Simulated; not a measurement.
**Ta$_{2}$N: energy along a strain**

Ta$_{2}$N, P-3m1, a = 3.101 Å, c = 4.882 Å. The structure is a Materials Project entry; whether it is the stable form wasn't checked. The program: PBE, PAW, 420 eV, Γ-centred 18×18×10 mesh on 3 atoms, Gaussian smearing 0.15 eV; no spin polarisation. Cell vectors (Å): 3.101 0.000 0.000; -1.551 2.686 0.000; 0.000 0.000 4.882. The cell is strained by x per cent times the pattern (0 0 0 1 0 0) in the order xx yy zz yz xz xy (engineering shears), with fractional coordinates held. y is the free energy over the start, V0 = 13.553 Å³/atom.

```
x (%) y (meV/atom)
-4.00             ?
-2.00          2.56
 0.00          0.00
 1.00          0.62
 3.00          5.52
 4.00          9.76
```

Fit y = c2 x² + c3 x³ to the other rows, get the stiffness along the pattern, and predict the missing energy.

Least squares on the rows shown. y = 0.6291 x² − 0.004863 x³. The clamped-ion stiffness p·C·p = 2 × 6.291 eV × 160.2 / 13.553 Å³ = 149 GPa, which is C44 in these axes. At x = -4.00 the fit asked for gives 10.38 meV/atom. The run gave 10.46 meV/atom, so the fit is 0.08 meV/atom too low, a small miss on the scale of the series. The form still works here, 33 % of the fitted range beyond its end.

The cell has an odd number of electrons and ran without spin polarisation, so a magnetic or disproportionated state may lie lower. Spin–orbit coupling is left out, which can shift energies with elements as heavy as these.

Cost: 6 runs of about 3.8 core-minutes in all, on Intel Xeon Platinum 8259CL (Skylake/Cascade Lake) (shared hosts).